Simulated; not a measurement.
# 17O NMR of the central transition in LiPH₂O₄

Cell: a computed structure from the Materials Project (it need not be an observed phase).

Space group Pna2_1 (No. 33); a = 6.3938, b = 7.7020, c = 6.9261 Å.

```csv
site,Wyckoff,site symmetry,x,y,z
Li,4a,1,0.0131,0.2728,0.5045
H5,4a,1,0.0377,0.8600,0.3910
H9,4a,1,0.9884,0.3877,0.0646
P,4a,1,0.1987,0.9289,0.6781
O17,4a,1,0.7273,0.6844,0.8544
O18,4a,1,0.0769,0.4918,0.0991
O19,4a,1,0.9313,0.9074,0.2009
O25,4a,1,0.6059,0.6938,0.5129
```

One atom of each set is listed.

Level of theory: DFT, r2SCAN, plane waves and PAW, scalar-relativistic, 500 eV cutoff, Γ-centred 3×3×3 k-points, Fermi–Dirac smearing 0.02 eV.

17O has I = 5/2 and Q = -25.58 mb (Pyykkö 2018); at 21.1 T its Larmor frequency is ν₀ = 121.8 MHz. Only the quadrupole interaction is simulated: positions count from each site's isotropic chemical shift, and J coupling is left out, as are shift anisotropy and dipolar coupling, which fast spinning averages.

Task: Simulate the second-order pattern (fast magic-angle spinning, Gaussian broadening 0.09 kHz) of site O17 (1 P at 1.51 Å, 2 Li at 1.98–1.99 Å).

Result: The calculation gives C_Q = -5.39 MHz and η = 0.17, so ν_Q = 0.808 MHz and the centre of gravity lies at -11.9 ppm (-1.44 kHz).

```
offset (kHz)  height
      -3.749       0
      -3.633       1
      -3.517       6
      -3.401       7
      -3.285       7
      -3.169       7
      -3.053       7
      -2.937       8
      -2.821       8
      -2.705       8
      -2.589       8
      -2.473      14
      -2.357      44
      -2.241      60
      -2.125      89
      -2.009      72
      -1.893      58
      -1.777      53
      -1.661      51
      -1.545      50
      -1.429      50
      -1.313      50
      -1.197      52
      -1.081      56
      -0.965      61
      -0.849      72
      -0.733     100
      -0.617      88
      -0.501      68
      -0.385      45
      -0.269       3
      -0.153       0
```

At O17 V_zz points along its shortest bond, to P (within 2°).

The largest force is 0.6 eV/Å, so the atoms aren't at the calculated equilibrium and relaxing them would move these values.

Time and hardware: the run behind this (32 atoms in its input) took 1.8 min on one thread of Arm Neoverse V1. The command was `dft run input.yaml --threads 1 --pin off --max-ram 2560MiB --backend cpu --events-out ev --progress --plain --runs-dir out`. The host was shared, and the program was a development build.
